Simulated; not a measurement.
Independent-particle absorption of ScCuO2 (R-3m, a = 3.167 Å, b = 3.167 Å, c = 16.757 Å, α = 90.00°, β = 90.00°, γ = 120.00°), no local fields or excitons, 0.1 eV broadening. Theory: DFT LDA, scalar-relativistic, plane waves, PAW.

Cutoff 420 eV; k points 12×12×12 on the computed 4-atom cell (Γ-centred); Gaussian smearing, width 0.02 eV; no spin polarisation. The spectrum is summed on a 18×18×18 mesh.

```
Sc Cu O
1.0
     1.58367    0.91433    5.58552
    -1.58367    0.91433    5.58552
     0.00000   -1.82866    5.58552
Sc Cu O
1 1 2
Direct
  0.50000 0.50000 0.50000
  0.00000 0.00000 0.00000
  0.10672 0.10672 0.10672
  0.89328 0.89328 0.89328
```

| photon energy (eV) | ε2,xx |
| --- | --- |
| 0.0 | 0.00 |
| 0.4 | 0.00 |
| 0.8 | 0.00 |
| 1.2 | 0.00 |
| 1.6 | 0.00 |
| 2.0 | 0.01 |
| 2.4 | 3.34 |
| 2.8 | 5.43 |
| 3.2 | 8.83 |
| 3.6 | 5.68 |
| 4.0 | 7.38 |
| 4.4 | 7.23 |
| 4.8 | 5.21 |
| 5.2 | 3.34 |
| 5.6 | 1.99 |
| 6.0 | 3.70 |
| 6.4 | 3.33 |
| 6.8 | 5.26 |
| 7.2 | 5.07 |
| 7.6 | 3.90 |
| 8.0 | 3.79 |
| 8.4 | 2.85 |
| 8.8 | 2.63 |
| 9.2 | 3.94 |
| 9.6 | 5.60 |
| 10.0 | 6.30 |
| 10.4 | 3.38 |
| 10.8 | 2.55 |
| 11.2 | 1.97 |
| 11.6 | 1.48 |
| 12.0 | 1.48 |
| 12.4 | 1.31 |
| 12.8 | 1.20 |
| 13.2 | 0.88 |
| 13.6 | 0.81 |
| 14.0 | 1.13 |

The strongest peak lies near 3.2 eV. ε∞ (xx, yy, zz) = 6.8, 6.8, 5.8.

Cost: 1 run of about 6.8 core-minutes, on Arm Neoverse V1 (shared hosts).